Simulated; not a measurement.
## Sr2TaGaO6: reading a single point

```xyz
10
Lattice="0.0000 5.6490 0.0000 5.6490 0.0000 0.0000 2.8245 2.8245 -3.9996" Properties=species:S:1:pos:R:3 pbc="T T T"
Sr    2.8245    5.6490   -1.9998
Sr    5.6490    2.8245   -1.9998
Ga    0.0000    0.0000    0.0000
Ta    2.8245    2.8245    0.0000
O     2.8245    2.8245   -2.0006
O     5.6490    5.6490   -1.9990
O     1.5088    1.3145    0.0000
O     4.3345    1.5088    0.0000
O     4.1402    4.3345    0.0000
O     1.3145    4.1402    0.0000
```

Method: r2SCAN, no spin polarisation; PAW, plane waves to 500 eV, 6×6×6 Γ-centred mesh, fermi-dirac occupations (width 0.1 eV), atoms fixed.

Electronic structure: The gap is 4.38 eV, direct at the points sampled. A semilocal functional usually gives too small a gap.
Stress: The pressure is -7.0 GPa (compression positive), so with the atoms held at these fractions the cell would first shrink.
Formation energy: -3.04 eV an atom against the elements' usual phases (free molecules for gases, crystals otherwise, with no correction for O₂ or N₂), so it is bound against them; other compounds may still compete. Relaxing would lower it.
Contacts: Ga–O at 2.00 Å: least valence density 0.55 e/Å³ and ELF 0.23 there. Ta–O at 2.00 Å: least valence density 0.82 e/Å³ and ELF 0.23 there. Sr–O at 2.73 Å: least valence density 0.15 e/Å³ and ELF 0.06 there, a closed-shell (ionic or weak) contact. Both are smooth PAW fields, read partly inside the augmentation spheres.
Band edges: Within 0.7 eV of the edges, the states project mainly on O p (97 %) below the gap and on Ta d (67 %) and O p (22 %) above it.

Origin: a database entry at a rescaled volume.

The run behind this (10 atoms in its input) took 41 s on one thread (processor not recorded). The program was a development build.
